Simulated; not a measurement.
The system is ZnGeAs2.

```
As Ge Zn
1.0
    -2.83500    2.83500    5.57500
     2.83500   -2.83500    5.57500
     2.83500    2.83500   -5.57500
As Ge Zn
4 2 2
Cartesian
  1.4175 -1.3381 4.1813
  1.3381 1.4175 6.9688
  1.4175 4.1731 -1.3937
  1.4969 1.4175 1.3938
  2.8350 0.0000 2.7875
  0.0000 0.0000 5.5750
  0.0000 2.8350 2.7875
  0.0000 0.0000 0.0000
```

Base run:

```yaml
Program: an electronic-structure code
Functional: LDA
Potentials_or_basis: built-in PAW
Cutoff: 420 eV
Density_cutoff: 1680 eV
k_mesh: 6 × 6 × 6
Occupations: fixed
Spin: no spin polarisation
```

Its results: band gap on the k mesh 0.13 eV, direct; pressure -1.6 GPa; largest force 0.879 eV/Å.

Question: After a change of settings the same cell gave: band gap on the k mesh 0.27 eV, direct; pressure 0.5 GPa; largest force 0.871 eV/Å. Which change was it?
A. functional from LDA to PBEsol; level from lda to pbesol
B. functional from LDA to r2SCAN; cutoff from 420 eV to 500 eV; density cutoff from 1680 eV to 2000 eV; level from lda to r2scan
C. k mesh from 6 × 6 × 6 to 7 × 7 × 7; occupations from fixed to fermi-dirac, width 0.05 eV; potential files from those of the base run to others of the same set

Answer: A.

Caveats: the PAW data sets come from PBE, with cores solved anew for the run's functional, which leaves a small shift of forces and pressure.

Not every run made on this cell is shown here.

Wall-clock times with 8 atoms in the input: PBEsol band structure, 15 s on 2 threads; r2SCAN band structure, 31 s on 2 threads; LDA band structure (2 runs), 16 to 67 s each on 2 to 4 threads. They ran on AMD EPYC 7R13 (Zen 3) or Arm Neoverse V2. The times give a sense of scale, and aren't a controlled comparison. The hosts were shared, and the program was a development build.
